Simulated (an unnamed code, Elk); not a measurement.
## Bands of AgI

```
CELL_PARAMETERS angstrom
4.58000 0.00000 0.00000
0.00000 4.58000 0.00000
0.00000 0.00000 6.00000
ATOMIC_POSITIONS crystal
Ag 0.00000 0.00000 0.00000
Ag 0.50000 0.50000 0.00000
I 0.50000 0.00000 0.30000
I 0.00000 0.50000 0.70000
```

Atom numbers follow the list: Ag1, Ag2, I3, I4.

The cell is COD entry 1509387, as deposited and not checked against the literature; nothing was relaxed.

Spin–orbit coupling is left out, though it moves levels of the heavy atoms by tenths of an eV or more.

Level of theory: DFT, TB-mBJ exchange potential with LDA correlation, all-electron APW+lo, Dirac cores, scalar-relativistic bands in Elk 11.2.3 with local patches.

The runs use a Γ-centred 5×5×4 k mesh, Fermi–Dirac smearing of 0.0136 eV, R·Kmax = 8 on the mean sphere radius, lmax = 10, no spin polarisation; the energy settled, though the test on the potential was never met; the unnamed code's LAPW agrees with Elk's plain run of this crystal within 0.15 eV in the gap (where the two part, Elk's levels and gaps are left out).

Points in fractions of the reciprocal vectors of this cell: Γ (0, 0, 0), X (0, 0.5, 0), M (0.5, 0.5, 0), Z (0, 0, 0.5), R (0, 0.5, 0.5), A (0.5, 0.5, 0.5). The path joins them by straight lines in the order Γ–X–M–Γ–Z–R–A–Z–X; legs that retrace an earlier one aren't tabulated. Energies are in eV from the top of the valence band.

**Question.** Metal or insulator at this level of theory?

**Answer.** An insulator or semiconductor: gap 2.53 eV, direct at Γ.

**Question.** Tabulate bands 32 to 39, counted from the lowest band of the run, along the path.

**Answer.** 
| k (1/Å) | point | band 32 | band 33 | band 34 | band 35 | band 36 | band 37 | band 38 | band 39 |
| --- | --- | --- | --- | --- | --- | --- | --- | --- | --- |
| 0.00 | Γ | -1.68 | -1.68 | -0.54 | 0.00 | 0.00 | 2.53 | 4.47 | 4.89 |
| 0.23 |  | -2.05 | -1.49 | -0.57 | -0.47 | -0.09 | 3.07 | 4.66 | 4.88 |
| 0.46 |  | -2.46 | -1.12 | -1.12 | -0.93 | -0.33 | 4.00 | 4.82 | 5.16 |
| 0.69 | X | -2.72 | -1.27 | -1.27 | -0.71 | -0.71 | 4.67 | 4.67 | 5.84 |
| 0.91 |  | -2.50 | -1.29 | -1.29 | -0.94 | -0.94 | 4.52 | 4.52 | 6.06 |
| 1.14 |  | -2.10 | -1.37 | -1.37 | -1.33 | -1.33 | 4.22 | 4.22 | 4.96 |
| 1.37 | M | -1.85 | -1.56 | -1.56 | -1.41 | -1.41 | 4.25 | 4.25 | 4.29 |
| 1.57 |  | -1.84 | -1.58 | -1.41 | -1.36 | -1.23 | 4.07 | 4.35 | 4.58 |
| 1.76 |  | -1.82 | -1.80 | -1.23 | -1.01 | -0.83 | 4.04 | 4.50 | 5.24 |
| 1.95 |  | -1.94 | -1.75 | -0.87 | -0.67 | -0.42 | 3.67 | 4.67 | 5.23 |
| 2.15 |  | -1.81 | -1.70 | -0.53 | -0.32 | -0.11 | 2.95 | 4.61 | 4.92 |
| 2.34 | Γ | -1.68 | -1.68 | -0.54 | 0.00 | 0.00 | 2.53 | 4.47 | 4.89 |
| 2.52 |  | -1.59 | -1.59 | -0.67 | -0.12 | -0.12 | 2.87 | 4.55 | 5.01 |
| 2.69 |  | -1.35 | -1.35 | -0.89 | -0.42 | -0.42 | 3.66 | 4.80 | 5.22 |
| 2.87 | Z | -1.13 | -1.13 | -0.99 | -0.67 | -0.67 | 4.22 | 5.05 | 5.25 |
| 3.09 |  | -1.68 | -0.98 | -0.79 | -0.65 | -0.63 | 4.08 | 4.74 | 5.91 |
| 3.32 |  | -2.49 | -0.75 | -0.62 | -0.58 | -0.53 | 3.73 | 4.00 | 6.57 |
| 3.55 | R | -2.84 | -0.63 | -0.63 | -0.48 | -0.48 | 3.60 | 3.60 | 6.79 |
| 3.78 |  | -2.72 | -1.16 | -1.16 | -0.53 | -0.53 | 4.11 | 4.11 | 6.26 |
| 4.01 |  | -2.49 | -1.79 | -1.79 | -1.04 | -1.04 | 5.02 | 5.02 | 6.00 |
| 4.24 | A | -2.27 | -1.95 | -1.95 | -1.51 | -1.51 | 5.52 | 5.52 | 6.00 |
| 4.43 |  | -2.43 | -2.06 | -1.50 | -1.48 | -0.98 | 5.01 | 5.45 | 5.65 |
| 4.63 |  | -2.28 | -1.65 | -1.41 | -0.99 | -0.43 | 4.35 | 5.30 | 5.31 |
| 4.82 |  | -1.86 | -1.30 | -1.21 | -0.75 | -0.27 | 4.08 | 5.13 | 5.56 |
| 5.01 |  | -1.42 | -1.18 | -0.83 | -0.82 | -0.50 | 4.15 | 5.05 | 5.63 |
| 5.21 | Z | -1.13 | -1.13 | -0.99 | -0.67 | -0.67 | 4.22 | 5.05 | 5.25 |
| 5.42 |  | -1.50 | -1.18 | -0.97 | -0.50 | -0.47 | 3.87 | 4.86 | 5.51 |
| 5.64 |  | -2.02 | -1.16 | -1.11 | -0.37 | -0.34 | 3.56 | 4.74 | 5.45 |
| 5.85 |  | -2.45 | -1.24 | -0.99 | -0.83 | -0.43 | 4.02 | 4.76 | 5.44 |
| 6.07 | X | -2.72 | -1.27 | -1.27 | -0.71 | -0.71 | 4.67 | 4.67 | 5.84 |

**Question.** What is the character of the state at the top of the valence band on the path?

**Answer.** I p 52 %, Ag d 27 % inside the spheres, with 20 % between them (or in higher l).

**Question.** What is the character of the state at the bottom of the conduction band on the path?

**Answer.** Ag s 22 %, I s 13 %, I p 10 % inside the spheres, with 54 % between them (or in higher l).

Time and hardware: 3 timed runs behind this (inputs of 4 atoms; 1 unconverged or failed), on one thread of Intel Xeon 6975P-C (Granite Rapids), where recorded. Among them: unnamed code, 39 s. Time covers all that its run computed. Some hosts were shared with other jobs. The unnamed code was a development build.
